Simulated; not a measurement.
# KAlH4 (Pnma): further runs on one cell, part 2 of 2

Aim: for KAlH4 (Pnma) in the cell below, make these runs: field gradients and densities at the nuclei; the cell as listed in the source, atoms relaxed.

DFT PBE, scalar-relativistic, plane waves, PAW.

**3. The cell as listed in the source**

A COD entry behind a cell of this session may itself be a prediction, so a difference from it is no test against experiment.

input.yaml

```yaml
crystal:
  lattice:
    - [8.823, 0.0, 0.0]
    - [0.0, 5.859, 0.0]
    - [0.0, 0.0, 7.387]
  atoms:
    - { symbol: K, position: [0.3230065649, 0.75, 0.6624536932] }
    - { symbol: K, position: [0.6769934351, 0.25, 0.3375463068] }
    - { symbol: K, position: [0.1769934351, 0.25, 0.1624536932] }
    - { symbol: K, position: [0.8230065649, 0.75, 0.8375463068] }
    - { symbol: Al, position: [0.0672063006, 0.25, 0.679082855] }
    - { symbol: Al, position: [0.9327936994, 0.75, 0.320917145] }
    - { symbol: Al, position: [0.4327936994, 0.75, 0.179082855] }
    - { symbol: Al, position: [0.5672063006, 0.25, 0.820917145] }
    - { symbol: H, position: [0.7090732841, 0.25, 0.9614319005] }
    - { symbol: H, position: [0.2909267159, 0.75, 0.0385680995] }
    - { symbol: H, position: [0.7909267159, 0.75, 0.4614319005] }
    - { symbol: H, position: [0.2090732841, 0.25, 0.5385680995] }
    - { symbol: H, position: [0.5796046761, 0.4773447135, 0.6903089171] }
    - { symbol: H, position: [0.4203953239, 0.9773447135, 0.3096910829] }
    - { symbol: H, position: [0.9203953239, 0.5226552865, 0.1903089171] }
    - { symbol: H, position: [0.0796046761, 0.0226552865, 0.8096910829] }
    - { symbol: H, position: [0.4203953239, 0.5226552865, 0.3096910829] }
    - { symbol: H, position: [0.5796046761, 0.0226552865, 0.6903089171] }
    - { symbol: H, position: [0.0796046761, 0.4773447135, 0.8096910829] }
    - { symbol: H, position: [0.9203953239, 0.9773447135, 0.1903089171] }
    - { symbol: H, position: [0.0944864765, 0.75, 0.4251074094] }
    - { symbol: H, position: [0.9055135235, 0.25, 0.5748925906] }
    - { symbol: H, position: [0.4055135235, 0.25, 0.9251074094] }
    - { symbol: H, position: [0.5944864765, 0.75, 0.0748925906] }
basis:
  ecutwfc: 420
  ecutrho_ratio: 4
kpoints:
  mp_grid: { grid: [4, 6, 6] }
hamiltonian:
  xc: pbe
  pseudopotentials: { kind: paw, frozen_core: stored }
scf:
  occupations: { method: gaussian, width: 0.05 }
output:
  forces: true
  stress: true
  eigenvalues: true
  populations: true
  efg:
    contact_densities: true
    quadrupole_moments_barn: { K: 0.0603, Al: 0.1466, H: 0.00285783 }
relax:
  f_tol: 0.01
  max_steps: 40
```

Command:

```console
$ dft run input.yaml --threads 4 --pin off --max-ram 10240MiB --backend cpu --events-out ev --progress --plain --runs-dir out
```

Standard output:

```text
Warning: output.stress: scf.convergence.dr2_threshold = 1e-7 eV (the SCF's general default) is looser than the 2.4e-9 eV advised for a printed stress (1e-10 eV for each atom of the cell: 24). What an SCF threshold leaves in a stress goes as its square root, and in the free energy as the threshold itself, and one threshold admits the most on a small cell: of the crystals measured, under no hybrid functional and no lock of the moments, on runs that ended without the residual-converged pass, on stresses that held no estimate of that error, the worst erred by over 100 MPa in a component at 1e-7 eV an atom and by under 5 at 1e-10. Every solve of this run answers to scf.convergence.dr2_threshold, and the tensor of one is reported: a single SCF on the reported geometry and on this run's grids (its basis.xc_grid and basis.ecutrho_ratio typed), with scf.convergence.dr2_threshold at 2.4e-9 eV or tighter, prints it and tightens no other solve. Else set scf.convergence.dr2_threshold to 2.4e-9 eV or tighter. The threshold is an SCF's pass mark: one that does not reach it within its budget of iterations ends unconverged, or closes short of it on a stop that the run arms, and scf.convergence.dr2_threshold's page says what that costs each kind of run
Warning: RAYON_NUM_THREADS=4 ignored (pool sized by the plan → 4); use --threads N
[... 10 set-up lines as earlier in the session ...]
Crystal: 24 atoms, lattice volume = 381.863 Å³
Basis set: ecut = 420 eV, 7507 PW (Γ), exchange–correlation on 120×80×100 points (8 copies of the dense FFT grid, shifted against one another)
Bands: 56, of which v1, the nominal top of the filled ones, is band 32 counted from 1 (31 counted from 0)
[... 2 set-up lines as earlier in the session ...]
k-points: 48 of 144
[... 10 set-up lines as earlier in the session ...]
SCF iter   1: F=—  HF=-8559.920276 eV  |F-HF|=—  |Δ(HF+E_count)|=         —  Δρ=6.41e-4  dr2=1.75e-3  ethr=1.77e-3  ⟨swp⟩=8.8  Hψ=15821  notcnv=0  defer=226
preconditioner: auto → Resta (q_TF=auto, 2.026 Å⁻¹)  ε∞=2.2  [insulator: Δε(μ)=5.054 eV  Ē_g=13.162 eV  σ=0.050 eV  W_gap=1.00  n_scr=54 (ndim 8)  ℏωp=14.2 eV  f_vac=0.003  D(μ)=0.00/eV (n_scr^D=0)  ε∞_Penn≈2.2]
SCF iter   2: F=—  HF=-8559.923329 eV  |F-HF|=—  |Δ(HF+E_count)|=   3.05e-3  Δρ=3.51e-4  dr2=5.29e-4  ethr=2.73e-6  ⟨swp⟩=2.0  Hψ=4519  notcnv=0  defer=354
SCF iter   3: F=—  HF=-8559.924696 eV  |F-HF|=—  |Δ(HF+E_count)|=   1.37e-3  Δρ=1.14e-4  dr2=5.13e-5  ethr=8.26e-7  ⟨swp⟩=2.0  Hψ=2595  notcnv=0  defer=354
SCF iter   4: F=—  HF=-8559.924736 eV  |F-HF|=—  |Δ(HF+E_count)|=   4.00e-5  Δρ=3.82e-5  dr2=5.81e-6  ethr=8.02e-8  ⟨swp⟩=2.0  Hψ=2595  notcnv=0  defer=354
iter 5 did not close the SCF: its close was put off for the readings that it lacked (scf_convergence_deferred on its scf_iter line)
SCF iter   5: F=-8559.924742 eV  HF=-8559.924742 eV  |F-HF|=2.20e-7  |Δ(HF+E_count)|=   5.45e-6  Δρ=4.86e-6  dr2=9.86e-8  ethr=9.07e-9  ⟨swp⟩=2.0  Hψ=2595  notcnv=0  defer=354
SCF iter   6: F=-8559.924742 eV  HF=-8559.924742 eV  |F-HF|=3.28e-9  |Δ(HF+E_count)|=   2.57e-7  Δρ=1.30e-6  dr2=7.15e-9  ethr=1.54e-10  ⟨swp⟩=12.1  Hψ=14007  notcnv=0
SCF 1 converged in 6 iterations: F = -8559.924742 eV  dr2 = 7.15e-9
relax step   1: F+E_penalty+E_count = -8559.92474204 eV  Δ(F+E_penalty+E_count) = +0.000e0 eV  max|allowed force component| = 1.363e-1 eV/Å  Δτ_max = 0.0000 Å  (6 SCF iters, dr2 threshold 2.50e-6 eV, accepted)
Initial density: handed on by an earlier stage of this run
Initial wavefunctions: those handed on with the density
iter 1 solved again at ethr=6.45e-6 eV; its pass at ethr=3.10e-3 eV (dr2=4.13e-3 eV) is discarded
SCF iter   1: F=—  HF=-8559.930675 eV  |F-HF|=—  |Δ(HF+E_count)|=         —  Δρ=1.13e-3  dr2=4.32e-3  ethr=6.45e-6  ⟨swp⟩=1.0  Hψ=6910  notcnv=0  defer=866
preconditioner: auto → Resta (q_TF=auto, 2.026 Å⁻¹)  ε∞=2.2  [insulator: Δε(μ)=5.038 eV  Ē_g=13.157 eV  σ=0.050 eV  W_gap=1.00  n_scr=54 (ndim 8)  ℏωp=14.2 eV  f_vac=0.002  D(μ)=0.00/eV (n_scr^D=0)  ε∞_Penn≈2.2]
SCF iter   2: F=—  HF=-8559.929642 eV  |F-HF|=—  |Δ(HF+E_count)|=   1.03e-3  Δρ=5.69e-4  dr2=1.07e-3  ethr=6.45e-6  ⟨swp⟩=1.0  Hψ=1822  notcnv=0  defer=866
SCF iter   3: F=—  HF=-8559.929248 eV  |F-HF|=—  |Δ(HF+E_count)|=   3.93e-4  Δρ=3.88e-5  dr2=8.31e-6  ethr=1.67e-6  ⟨swp⟩=2.0  Hψ=2590  notcnv=0  defer=866
SCF iter   4: F=-8559.929247 eV  HF=-8559.929247 eV  |F-HF|=3.02e-7  |Δ(HF+E_count)|=   1.10e-6  Δρ=1.25e-5  dr2=6.95e-7  ethr=1.81e-9  ⟨swp⟩=12.7  Hψ=14831  notcnv=0
SCF 2 converged in 4 iterations: F = -8559.929247 eV  dr2 = 6.95e-7
relax step   2: F+E_penalty+E_count = -8559.92924694 eV  Δ(F+E_penalty+E_count) = -4.505e-3 eV  max|allowed force component| = 5.872e-2 eV/Å  Δτ_max = 0.0123 Å  (4 SCF iters, dr2 threshold 1.16e-6 eV, accepted)
SCF iter   1: F=—  HF=-8559.930053 eV  |F-HF|=—  |Δ(HF+E_count)|=         —  Δρ=3.59e-4  dr2=3.71e-4  ethr=9.94e-6  ⟨swp⟩=2.0  Hψ=4558  notcnv=0  defer=866
preconditioner: auto → Resta (q_TF=auto, 2.026 Å⁻¹)  ε∞=2.2  [insulator: Δε(μ)=5.046 eV  Ē_g=13.157 eV  σ=0.050 eV  W_gap=1.00  n_scr=54 (ndim 8)  ℏωp=14.2 eV  f_vac=0.002  D(μ)=0.00/eV (n_scr^D=0)  ε∞_Penn≈2.2]
SCF iter   2: F=—  HF=-8559.930019 eV  |F-HF|=—  |Δ(HF+E_count)|=   3.37e-5  Δρ=1.86e-4  dr2=1.04e-4  ethr=5.79e-7  ⟨swp⟩=1.0  Hψ=3120  notcnv=0  defer=866
SCF iter   3: F=—  HF=-8559.929870 eV  |F-HF|=—  |Δ(HF+E_count)|=   1.49e-4  Δρ=1.38e-5  dr2=6.87e-7  ethr=1.62e-7  ⟨swp⟩=2.0  Hψ=2586  notcnv=0  defer=866
SCF iter   4: F=-8559.929871 eV  HF=-8559.929871 eV  |F-HF|=2.12e-8  |Δ(HF+E_count)|=   5.17e-7  Δρ=2.77e-6  dr2=4.04e-8  ethr=3.37e-10  ⟨swp⟩=11.7  Hψ=13549  notcnv=0
SCF 3 converged in 4 iterations: F = -8559.929871 eV  dr2 = 4.04e-8
relax step   3: F+E_penalty+E_count = -8559.92987092 eV  Δ(F+E_penalty+E_count) = -6.240e-4 eV  max|allowed force component| = 8.484e-3 eV/Å  Δτ_max = 0.0062 Å  (4 SCF iters, dr2 threshold 2.16e-7 eV, accepted)
iter 1 solved again at ethr=7.50e-11 eV; its pass at ethr=3.10e-3 eV (dr2=4.80e-8 eV) is discarded
SCF iter   1: F=—  HF=-8559.929810 eV  |F-HF|=—  |Δ(HF+E_count)|=         —  Δρ=3.41e-6  dr2=4.83e-8  ethr=7.50e-11  ⟨swp⟩=2.0  Hψ=7396  notcnv=0
SCF iter   2: F=-8559.929871 eV  HF=-8559.929871 eV  |F-HF|=2.13e-8  |Δ(HF+E_count)|=   6.04e-5  Δρ=1.70e-6  dr2=1.37e-8  ethr=7.50e-11  ⟨swp⟩=5.0  Hψ=9380  notcnv=0
SCF 4 converged in 2 iterations: F = -8559.929871 eV  dr2 = 1.37e-8
relax step   4: F+E_penalty+E_count = -8559.92987093 eV  Δ(F+E_penalty+E_count) = -9.852e-9 eV  max|allowed force component| = 8.510e-3 eV/Å  Δτ_max = 0.0000 Å  (2 SCF iters, accepted)
SCF converged after 2 iterations
Free energy (F): -8559.929871 eV
Harris-Foulkes:  -8559.929871 eV  (|F-HF|=2.13e-8)
Internal energy: -8559.929871 eV  (E = F + TS)
E sigma→0 (E₀):  -8559.929871 eV
Fermi energy:    1.798517 eV
--- Per-component energies (eV) ---
  E_band       = -592.954971
  E_kinetic    = 1321.031741
  E_local      = -2983.447007  (includes V_loc(G=0)·N_el)
  E_nonlocal   = 116.661400
  E_hartree    = 1025.473909
  E_xc         = -841.168713
  E_vxc        = -957.168812  (∫ρ·V_xc dr)
  E_paw        = -5005.947184  (= ΣΔE_a)
  E_vpaw       = -140.961127  (= ΣTr[D̂ρ^β])
  E_aug_tail   = -0.019726  (compensation charges beyond the density's cutoff)
  E_ewald      = -2192.514292
  E_smearing   = -0.000000  (= −TS)
  E_closure    = 0.000000  (closes the sum)
  Σ components = -8559.929871   (vs F -8559.929871, Δ=0.00e0)
--- Forces (eV/Å), atoms counted from 1 ---
  atom   1  K      0.00003318     0.00000000     0.00152608
  atom   2  K     -0.00003318     0.00000000    -0.00152608
  atom   3  K     -0.00003318     0.00000000     0.00152608
  atom   4  K      0.00003318     0.00000000    -0.00152608
  atom   5  Al     0.00270910    -0.00000000     0.00850996
  atom   6  Al    -0.00270910     0.00000000    -0.00850996
  atom   7  Al    -0.00270910    -0.00000000     0.00850996
  atom   8  Al     0.00270910     0.00000000    -0.00850996
  atom   9  H     -0.00048267     0.00000000     0.00237421
  atom  10  H      0.00048267     0.00000000    -0.00237421
  atom  11  H      0.00048267     0.00000000     0.00237421
  atom  12  H     -0.00048267     0.00000000    -0.00237421
  atom  13  H     -0.00065147    -0.00016480     0.00181633
  atom  14  H      0.00065147    -0.00016480    -0.00181633
  atom  15  H      0.00065147     0.00016480     0.00181633
  atom  16  H     -0.00065147     0.00016480    -0.00181633
  atom  17  H      0.00065147     0.00016480    -0.00181633
  atom  18  H     -0.00065147     0.00016480     0.00181633
  atom  19  H     -0.00065147    -0.00016480    -0.00181633
  atom  20  H      0.00065147    -0.00016480     0.00181633
  atom  21  H      0.00214296    -0.00000000     0.00376821
  atom  22  H     -0.00214296     0.00000000    -0.00376821
  atom  23  H     -0.00214296    -0.00000000     0.00376821
  atom  24  H      0.00214296    -0.00000000    -0.00376821
  max |Σ_I F_I| component: 4.34e-19 eV/Å
--- Stress (GPa, compression-positive) ---
        0.060431       0.000000       0.000000
        0.000000      -0.080193       0.000000
        0.000000       0.000000      -0.002661
  P = ⅓ Tr σ = -0.0075 GPa (-0.075 kbar)
--- PAW observables at the nuclei: V_zz in 10²¹ V/m², potentials from the cell's mean, atoms counted from 1 ---
  atom   1  K  V_zz =    +0.494021   η = 0.8352   by run symmetry: allowed   C_q = +0.7203 MHz
            electrostatic potential = -2060.075092 V   contact ρ = 34766.712113 e/Å³
  atom   2  K  V_zz =    +0.494021   η = 0.8352   by run symmetry: allowed   C_q = +0.7203 MHz
            electrostatic potential = -2060.075092 V   contact ρ = 34766.712113 e/Å³
  atom   3  K  V_zz =    +0.494021   η = 0.8352   by run symmetry: allowed   C_q = +0.7203 MHz
            electrostatic potential = -2060.075092 V   contact ρ = 34766.712113 e/Å³
  atom   4  K  V_zz =    +0.494021   η = 0.8352   by run symmetry: allowed   C_q = +0.7203 MHz
            electrostatic potential = -2060.075092 V   contact ρ = 34766.712113 e/Å³
  atom   5  Al V_zz =    -0.455019   η = 0.6172   by run symmetry: allowed   C_q = -1.6129 MHz
            electrostatic potential = -1223.306323 V   contact ρ = 10083.561545 e/Å³
  atom   6  Al V_zz =    -0.455019   η = 0.6172   by run symmetry: allowed   C_q = -1.6129 MHz
            electrostatic potential = -1223.306323 V   contact ρ = 10083.561545 e/Å³
  atom   7  Al V_zz =    -0.455019   η = 0.6172   by run symmetry: allowed   C_q = -1.6129 MHz
            electrostatic potential = -1223.306323 V   contact ρ = 10083.561545 e/Å³
  atom   8  Al V_zz =    -0.455019   η = 0.6172   by run symmetry: allowed   C_q = -1.6129 MHz
            electrostatic potential = -1223.306323 V   contact ρ = 10083.561545 e/Å³
  atom   9  H  V_zz =    +0.877048   η = 0.0349   by run symmetry: allowed   C_q = +0.0606 MHz
            electrostatic potential = -37.520367 V   contact ρ = 2.904972 e/Å³
  atom  10  H  V_zz =    +0.877048   η = 0.0349   by run symmetry: allowed   C_q = +0.0606 MHz
            electrostatic potential = -37.520367 V   contact ρ = 2.904972 e/Å³
  atom  11  H  V_zz =    +0.877048   η = 0.0349   by run symmetry: allowed   C_q = +0.0606 MHz
            electrostatic potential = -37.520367 V   contact ρ = 2.904972 e/Å³
  atom  12  H  V_zz =    +0.877048   η = 0.0349   by run symmetry: allowed   C_q = +0.0606 MHz
            electrostatic potential = -37.520367 V   contact ρ = 2.904972 e/Å³
  atom  13  H  V_zz =    +0.839735   η = 0.0321   by run symmetry: allowed   C_q = +0.0580 MHz
            electrostatic potential = -37.504047 V   contact ρ = 2.921019 e/Å³
  atom  14  H  V_zz =    +0.839735   η = 0.0321   by run symmetry: allowed   C_q = +0.0580 MHz
            electrostatic potential = -37.504047 V   contact ρ = 2.921019 e/Å³
  atom  15  H  V_zz =    +0.839735   η = 0.0321   by run symmetry: allowed   C_q = +0.0580 MHz
            electrostatic potential = -37.504047 V   contact ρ = 2.921019 e/Å³
  atom  16  H  V_zz =    +0.839735   η = 0.0321   by run symmetry: allowed   C_q = +0.0580 MHz
            electrostatic potential = -37.504047 V   contact ρ = 2.921019 e/Å³
  atom  17  H  V_zz =    +0.839735   η = 0.0321   by run symmetry: allowed   C_q = +0.0580 MHz
            electrostatic potential = -37.504047 V   contact ρ = 2.921019 e/Å³
  atom  18  H  V_zz =    +0.839735   η = 0.0321   by run symmetry: allowed   C_q = +0.0580 MHz
            electrostatic potential = -37.504047 V   contact ρ = 2.921019 e/Å³
  atom  19  H  V_zz =    +0.839735   η = 0.0321   by run symmetry: allowed   C_q = +0.0580 MHz
            electrostatic potential = -37.504047 V   contact ρ = 2.921019 e/Å³
  atom  20  H  V_zz =    +0.839735   η = 0.0321   by run symmetry: allowed   C_q = +0.0580 MHz
            electrostatic potential = -37.504047 V   contact ρ = 2.921019 e/Å³
  atom  21  H  V_zz =    +0.986161   η = 0.0038   by run symmetry: allowed   C_q = +0.0681 MHz
            electrostatic potential = -37.499039 V   contact ρ = 2.917885 e/Å³
  atom  22  H  V_zz =    +0.986161   η = 0.0038   by run symmetry: allowed   C_q = +0.0681 MHz
            electrostatic potential = -37.499039 V   contact ρ = 2.917885 e/Å³
  atom  23  H  V_zz =    +0.986161   η = 0.0038   by run symmetry: allowed   C_q = +0.0681 MHz
            electrostatic potential = -37.499039 V   contact ρ = 2.917885 e/Å³
  atom  24  H  V_zz =    +0.986161   η = 0.0038   by run symmetry: allowed   C_q = +0.0681 MHz
            electrostatic potential = -37.499039 V   contact ρ = 2.917885 e/Å³
--- Band table (eV; the first three rows and the last of 48) ---
  k-point 0: bands = ["-28.6871", "-28.6846", "-28.6843", "-28.6835", "-12.2203", "-12.2111", "-12.2044", "-12.2026", "-12.2003", "-12.1894", "-12.1827", "-12.1821", "-12.1668", "-12.1606", "-12.1578", "-12.1470", "-5.4607", "-4.7402", "-4.4769", "-4.2405", "-2.0684", "-2.0043", "-1.4762", "-1.4501", "-1.4441", "-1.4381", "-1.3516", "-1.1031", "-1.0765", "-1.0144", "-1.0070", "-0.7244", "4.3214", "4.7673", "4.9321", "4.9906", "5.0883", "5.2467", "5.5661", "5.6215", "5.8596", "6.0052", "6.2866", "6.4901", "6.5003", "6.5926", "6.8133", "7.5065", "7.7601", "7.8377", "7.8701", "8.0310", "8.1406", "8.3160", "8.3476", "8.8545"]
  k-point 1: bands = ["-28.6869", "-28.6848", "-28.6842", "-28.6835", "-12.2215", "-12.2095", "-12.2070", "-12.2006", "-12.1959", "-12.1886", "-12.1864", "-12.1809", "-12.1691", "-12.1626", "-12.1569", "-12.1474", "-5.4125", "-4.7749", "-4.4743", "-4.2519", "-2.0813", "-1.9546", "-1.6375", "-1.4276", "-1.4241", "-1.3142", "-1.3036", "-1.1020", "-1.0849", "-1.0828", "-1.0473", "-0.7488", "4.4351", "4.6520", "4.8908", "5.0414", "5.0727", "5.2643", "5.6471", "5.7638", "5.8754", "6.1275", "6.2615", "6.3006", "6.4691", "6.5590", "7.1913", "7.3652", "7.7587", "7.8169", "7.8257", "8.1438", "8.1612", "8.2230", "8.2806", "8.3390"]
  k-point 2: bands = ["-28.6865", "-28.6853", "-28.6840", "-28.6836", "-12.2218", "-12.2129", "-12.2051", "-12.1947", "-12.1922", "-12.1867", "-12.1865", "-12.1816", "-12.1763", "-12.1683", "-12.1543", "-12.1488", "-5.2783", "-4.9003", "-4.4347", "-4.2916", "-2.0727", "-1.8371", "-1.7947", "-1.3703", "-1.3668", "-1.3371", "-1.1976", "-1.1943", "-1.1660", "-1.1297", "-1.0230", "-0.8211", "4.5108", "4.6475", "4.7318", "5.2493", "5.2787", "5.3514", "5.7093", "5.7363", "5.8852", "6.1122", "6.2732", "6.4589", "6.5951", "6.6211", "6.6805", "7.2953", "7.4214", "7.9093", "8.0242", "8.0263", "8.1040", "8.2204", "8.4049", "8.4504"]
  k-point 47: bands = ["-28.6848", "-28.6848", "-28.6848", "-28.6848", "-12.2154", "-12.2154", "-12.2154", "-12.2154", "-12.1812", "-12.1812", "-12.1812", "-12.1812", "-12.1660", "-12.1660", "-12.1660", "-12.1660", "-4.6395", "-4.6395", "-4.6395", "-4.6395", "-2.0952", "-2.0952", "-2.0952", "-2.0952", "-1.2900", "-1.2900", "-1.2900", "-1.2900", "-0.9396", "-0.9396", "-0.9396", "-0.9396", "4.9693", "4.9693", "4.9693", "4.9693", "5.8267", "5.8267", "5.8267", "5.8267", "6.6492", "6.6492", "6.6492", "6.6492", "7.1412", "7.1412", "7.1412", "7.1412", "7.7547", "7.7547", "7.7547", "7.7547", "8.1153", "8.1153", "8.1153", "8.1153"]
--- Relaxed structure (4 steps of the walk, 4 accepted, 0 SCFs on fresh bases) ---
  F+E_penalty+E_count = -8559.92987093 eV   max|allowed force component| = 8.510e-3 eV/Å
  atoms:
    - { symbol: K, position: [0.32356269093920687, 0.7499999999999999, 0.6624167940192934] }
    - { symbol: K, position: [0.676437309060793, 0.25, 0.3375832059807066] }
    - { symbol: K, position: [0.1764373090607931, 0.25, 0.1624167940192934] }
    - { symbol: K, position: [0.8235626909392069, 0.7499999999999999, 0.8375832059807068] }
    - { symbol: Al, position: [0.06754094124190582, 0.25, 0.6788181990957142] }
    - { symbol: Al, position: [0.9324590587580942, 0.7499999999999999, 0.32118180090428594] }
    - { symbol: Al, position: [0.43245905875809415, 0.7499999999999999, 0.1788181990957141] }
    - { symbol: Al, position: [0.5675409412419058, 0.25, 0.821181800904286] }
    - { symbol: H, position: [0.710182958826226, 0.25, 0.961770312728936] }
    - { symbol: H, position: [0.2898170411737741, 0.7499999999999999, 0.03822968727106405] }
    - { symbol: H, position: [0.789817041173774, 0.7499999999999999, 0.46177031272893604] }
    - { symbol: H, position: [0.21018295882622595, 0.25, 0.538229687271064] }
    - { symbol: H, position: [0.5799349571142947, 0.47571584103026715, 0.6906588678825016] }
    - { symbol: H, position: [0.4200650428857053, 0.9757158410302672, 0.3093411321174986] }
    - { symbol: H, position: [0.9200650428857055, 0.5242841589697329, 0.1906588678825015] }
    - { symbol: H, position: [0.07993495711429469, 0.02428415896973286, 0.8093411321174985] }
    - { symbol: H, position: [0.4200650428857053, 0.5242841589697329, 0.3093411321174986] }
    - { symbol: H, position: [0.5799349571142947, 0.02428415896973286, 0.6906588678825016] }
    - { symbol: H, position: [0.07993495711429469, 0.47571584103026715, 0.8093411321174985] }
    - { symbol: H, position: [0.9200650428857055, 0.9757158410302672, 0.1906588678825015] }
    - { symbol: H, position: [0.09515872172394177, 0.7499999999999999, 0.4252190063129504] }
    - { symbol: H, position: [0.9048412782760582, 0.25, 0.5747809936870497] }
    - { symbol: H, position: [0.40484127827605815, 0.25, 0.9252190063129504] }
    - { symbol: H, position: [0.5951587217239418, 0.7499999999999999, 0.07478099368704967] }
--- Löwdin populations: 24 sites ---
  site symbol       q [e]
     0      K      8.1372
     1      K      8.1372
     2      K      8.1372
     3      K      8.1372
     4     Al      2.7580
     5     Al      2.7580
     6     Al      2.7580
     7     Al      2.7580
     8      H      1.2520
     9      H      1.2520
    10      H      1.2520
    11      H      1.2520
    12      H      1.2685
    13      H      1.2685
    14      H      1.2685
    15      H      1.2685
    16      H      1.2685
    17      H      1.2685
    18      H      1.2685
    19      H      1.2685
    20      H      1.2557
    21      H      1.2557
    22      H      1.2557
    23      H      1.2557
  spilling = 0.003757 (of n_electrons = 64.000000)
```

Run time: 69 s. Hardware: 4 threads of Intel Xeon Platinum 8259CL at 2.50GHz (Skylake/Cascade Lake), shared host; peak memory 1.3 GiB.

How the relaxation went:

```tsv
step	energy from step 1 (meV/atom)	largest force component (eV/Å)
1	0.0	0.136
2	-0.2	0.059
3	-0.2	0.008
4	-0.2	0.009
```

Step 1 is the start.

This gives: volume 15.911 Å³/atom, pressure -0.01 GPa, gap on the mesh 5.05 eV.

```tsv
site	Vzz (10²¹ V/m²)	η	isotope	CQ (MHz)
K1	0.494	0.84	39K	0.72
K2	0.494	0.84	39K	0.72
K3	0.494	0.84	39K	0.72
K4	0.494	0.84	39K	0.72
Al5	-0.455	0.62	27Al	-1.61
Al6	-0.455	0.62	27Al	-1.61
Al7	-0.455	0.62	27Al	-1.61
Al8	-0.455	0.62	27Al	-1.61
H9	0.877	0.03	2H	0.06
H10	0.877	0.03	2H	0.06
H11	0.877	0.03	2H	0.06
H12	0.877	0.03	2H	0.06
H13	0.840	0.03	2H	0.06
H14	0.840	0.03	2H	0.06
H15	0.840	0.03	2H	0.06
H16	0.840	0.03	2H	0.06
H17	0.840	0.03	2H	0.06
H18	0.840	0.03	2H	0.06
H19	0.840	0.03	2H	0.06
H20	0.840	0.03	2H	0.06
H21	0.986	0.00	2H	0.07
H22	0.986	0.00	2H	0.07
H23	0.986	0.00	2H	0.07
H24	0.986	0.00	2H	0.07
```

**4. Summary of results**

This closing draws on all 2 parts.

| quantity | value |
| --- | --- |
| largest field gradient | 0.98 × 10²¹ V/m² at H21 |
| largest field gradient (listed cell) | 0.99 × 10²¹ V/m² at H21 |
| pressure at the listed cell | 0.0 GPa |

**Reading.** The listed cell is at this level's equilibrium volume within 0.3 GPa.
